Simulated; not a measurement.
Runs of the program on YSi. It takes space group Cmcm (No. 63, orthorhombic). The conventional cell has a = 4.287 Å, b = 10.568 Å, c = 3.834 Å, α = 90.00°, β = 90.00°, γ = 90.00°. Y (site symmetry m2m) is surrounded by 7 Si at 2.96 to 3.13 Å. Si (site symmetry m2m) is surrounded by 2 Si at 2.49 Å. The cell is a database's computed one.

| task | level | spin | cell | k mesh | points for each segment of the path | atoms under strain | gap on the mesh (eV) | pressure (GPa) | largest force (eV/Å) |
| --- | --- | --- | --- | --- | --- | --- | --- | --- | --- |
| phonons | PBEsol | off | as given | 5 × 5 × 5 | - | - | none | - | - |
| band structure | LDA | SOC, no magnetisation | as given | 5 × 5 × 5 | 14 | - | none | (a) | 0.11 |
| band structure | PBEsol | SOC, no magnetisation | as given | 5 × 5 × 5 | 14 | - | none | -2.7 | 0.08 |
| elastic constants | PBEsol | off | as given | 5 × 5 × 5 | - | clamped | none | -2.6 | 0.08 |
| band structure | PBEsol | off | as given | 7 × 7 × 7 | 14 | - | none | -2.7 | (b) |
| band structure | revPBE | off | as given | 7 × 7 × 7 | 14 | - | none | 1.4 | 0.05 |
| relaxation of cell and atoms | RPBE | off | relaxed | 7 × 7 × 7 | - | - | none | 0.0 | - |
| band structure | RPBE | off | as given | 7 × 7 × 7 | 14 | - | none | 1.9 | 0.05 |

Alike in all rows: potentials or basis built-in PAW; cutoff (eV) 420; smearing fermi-dirac 0.05 eV.

Task: Estimate the missing entries.

Result: (a) -4.8; (b) 0.07.

Caveats: the PAW data sets come from PBE, with cores solved anew for the run's functional, which leaves a small shift of forces and pressure; elastic constants of metals need much finer meshes, so these are rough (some runs); the plane-wave basis is chosen anew once the cell has moved, so the energies of steps on either side of that aren't comparable (some runs).

A k mesh can miss the band edges, and rows without SOC leave out spin-orbit coupling on Y.

A gap of «none» marks a metal or a gap under the smearing width.

Runs at the PBE level aren't shown here.

Time and hardware: 8 timed runs behind this took 4.7 to 45 s of wall time each (median 7.1 s), on 2 threads of AMD EPYC 9R45 (Zen 5) or Intel Xeon Platinum 8488C (Sapphire Rapids). For example: PBEsol band structure (4 atoms), 4.7 s; RPBE band structure (4 atoms), 4.8 s; PBEsol phonon run, 6.1 s; PBEsol elastic-constant run (4 atoms), 8.1 s; PBEsol band structure with spin-orbit coupling (4 atoms), 44 s; LDA band structure with spin-orbit coupling (4 atoms), 45 s. Each time covers all that its run computed. The hosts were shared with other jobs. The program was a development build.
